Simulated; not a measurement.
Runs of the program on CuO. It takes space group Cccm (No. 66, orthorhombic). The conventional cell has a = 3.982 Å, b = 4.307 Å, c = 5.156 Å, α = 90.00°, β = 90.00°, γ = 90.00°. Around Cu (site symmetry 2/m) lie 4 O at 1.95 Å. Around O (site symmetry 222) lie 4 Cu at 1.95 Å. Measurements of this composition are mostly on another form, of space group No. 15.

```tsv
level	cutoff (eV)	gap on the mesh (eV)	pressure (GPa)
r2SCAN0	500	none	-7.3
RPBE	420	none	(c)
LDA	420	none	-12.4
BLYP	420	none	(b)
r2SCAN	500	none	-5.1
PBEsol	420	none	-6.2
PBE0	420	none	(a)
HSE06	420	none	-3.3
revPBE	420	none	4.9
```

Alike in all rows: task projected density of states; potentials or basis built-in PAW; no spin polarisation; cell as given; k mesh 5 × 5 × 3; smearing fermi-dirac 0.05 eV; the mesh is coarse, so values aren't converged.

Question: Fill in the values left out.

Answer: (a) -3.6; (b) 7.0; (c) 6.3.

Caveats: all runs use coarse meshes; the run has no spin polarisation; the PAW data sets come from PBE, with cores solved anew for the run's functional, which leaves a small shift of forces and pressure; semilocal functionals often make such compounds metallic where correlation or magnetic order opens a gap, which also shifts bond lengths (some runs); the thresholds are loose for stress (some runs).

A gap of «none» marks a metal or a gap under the smearing width.

Runs at the PBE level aren't shown here.

Cost: 9 timed runs behind this (inputs of 4 atoms) took 2.7 to 41 s of wall time each (median 2.9 s), on 2 threads of Arm Neoverse V1. Launch command: `dft run input.yaml --threads 2 --pin off --max-ram 5632MiB --backend cpu --events-out ev --progress --plain --runs-dir out`. The hosts were shared, so the times are rough. The program was a development build.
